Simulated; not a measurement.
Li2CO3: Electric field gradients

The cell is an entry of the Crystallography Open Database (COD).

```xyz
12
Lattice="4.1763 -2.4868 0.0000 4.1763 2.4868 0.0000 -2.5841 0.0000 5.6242" Properties=species:S:1:pos:R:3 pbc="T T T"
Li    4.9534   -0.2770    1.8627
Li    2.1072   -0.2770    0.9494
Li    0.8151    0.2770    3.7615
Li    3.6614    0.2770    4.6748
C     2.2382   -2.1506    4.2181
C     3.5303    2.1506    1.4060
O     2.2382   -0.8798    4.2181
O     3.5303    0.8798    1.4060
O    -0.8763   -0.3153    4.5758
O     5.3527   -0.3153    3.8604
O     6.6448    0.3153    1.0483
O     0.4158    0.3153    1.7637
```

Atom numbers follow the list; atoms alike are taken as one site, whose name carries the number of the first.

Level of theory: DFT, PBE, plane waves and PAW (field gradients read without the response of the frozen cores, which leaves them typically 4 to 6 % off), scalar-relativistic, 420 eV cutoff, Γ-centred 6×6×4 k-points, Fermi–Dirac smearing 0.02 eV.

V_zz is the principal component of the electric field gradient with the largest magnitude, η = (V_xx − V_yy)/V_zz and C_Q = eQV_zz/h.

⁶Li: I = 1, Q = -0.8080 mb; O-17: I = 5/2, Q = -25.58 mb. Quadrupole moments are those of Pyykkö's year-2017 table.

```json
{"site": "Li", "atoms (order as listed)": "1, 2, 3, 4", "first shell": "4 O at 1.89–2.04 Å; also 4 O at 3.09–3.33 Å", "V_zz (10²¹ V/m²)": "0.097", "η": "0.69", "C_Q (MHz)": "-0.002"}
{"site": "C", "atoms (order as listed)": "5, 6", "first shell": "3 O at 1.27–1.30 Å", "V_zz (10²¹ V/m²)": "2.67", "η": "0.14", "C_Q (MHz)": "–"}
{"site": "O7", "atoms (order as listed)": "7, 8", "first shell": "1 C at 1.27 Å, 2 Li at 1.89 Å; also 2 Li at 3.09 Å", "V_zz (10²¹ V/m²)": "-12.18", "η": "0.96", "C_Q (MHz)": "7.53"}
{"site": "O9", "atoms (order as listed)": "9, 10, 11, 12", "first shell": "1 C at 1.30 Å, 3 Li at 1.93–2.04 Å; also 2 Li at 3.10–3.23 Å", "V_zz (10²¹ V/m²)": "12.73", "η": "0.89", "C_Q (MHz)": "-7.87"}
```

At C V_zz stands upright on the plane through its three neighbours (within 1°).

C has no stable isotope with a ground-state quadrupole moment in the table, so no C_Q is given.

At this cell the principal stresses reach 5 GPa in size with PBE, which can matter for small gradients. The largest force is 0.6 eV/Å, so the atoms aren't at the calculated equilibrium and relaxing them would move these values. Where η is near 1 the sign of V_zz means little.

The run behind this (12 atoms in its input) took 16 s of wall time on one thread of Intel Xeon Platinum 8259CL (Skylake/Cascade Lake), with a peak memory of 0.53 GiB. The command was `dft run input.yaml --threads 1 --pin off --max-ram 3072MiB --backend cpu --events-out ev --progress --plain --runs-dir out`. The host was shared with other jobs. The program was a development build.
